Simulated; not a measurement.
A plane-wave DFT run (scalar-relativistic PAW potentials unless the input names others): input and command.

```yaml
crystal:
  lattice:
    - [6.4578132786, 0.0, 0.0]
    - [-3.2289066393, 5.5926303521, 0.0]
    - [0.0, 0.0, 3.8431192128]
  atoms:
    - { symbol: ZRx, position: [0.418770314, 0.418770314, 0.5] }
    - { symbol: Zr, position: [0.581229686, 0.0, 0.5] }
    - { symbol: Zr, position: [0.0, 0.581229686, 0.5] }
    - { symbol: As, position: [0.0, 0.0, 0.5] }
    - { symbol: As, position: [0.6666666667, 0.3333333333, 0.0] }
    - { symbol: As, position: [0.3333333333, 0.6666666667, 0.0] }
    - { symbol: Ru, position: [0.0, 0.2446054504, 0.0] }
    - { symbol: Ru, position: [0.2446054504, 0.0, 0.0] }
    - { symbol: Ru, position: [0.7553945496, 0.7553945496, 0.0] }
basis:
  ecutwfc: 500
kpoints:
  mp_grid: { grid: [6, 6, 10] }
hamiltonian:
  xc: r2scan
scf:
  occupations: { method: gaussian, width: 0.1 }
  max_iter: 100
output:
  forces: true
  eigenvalues: true
  stress: true
```

```bash
dft run input.yaml --threads 2 --pin off --max-ram 5120MiB --backend cpu --events-out ev --progress --plain --runs-dir out
```

**Question.** What will the program do with this input?

**Answer.** The program refuses it, because of an unknown element (crystal.atoms[0].symbol: "Zr" → "ZRx"). With the sound run's settings it is accepted.

Abridged log:
```
Error: YAML parse error: error: line 7 column 17: `ZRx` is not an element symbol (H … Og, case-exact)
 --> <input>:7:17
  |
5 |     - [0.0, 0.0, 3.8431192128]
6 |   atoms:
7 |     - { symbol: ZRx, position: [0.418770314, 0.418770314, 0.5] }
  |                 ^ `ZRx` is not an element symbol (H … Og, case-exact)
8 |     - { symbol: Zr, position: [0.581229686, 0.0, 0.5] }
9 |     - { symbol: Zr, position: [0.0, 0.581229686, 0.5] }
  |
```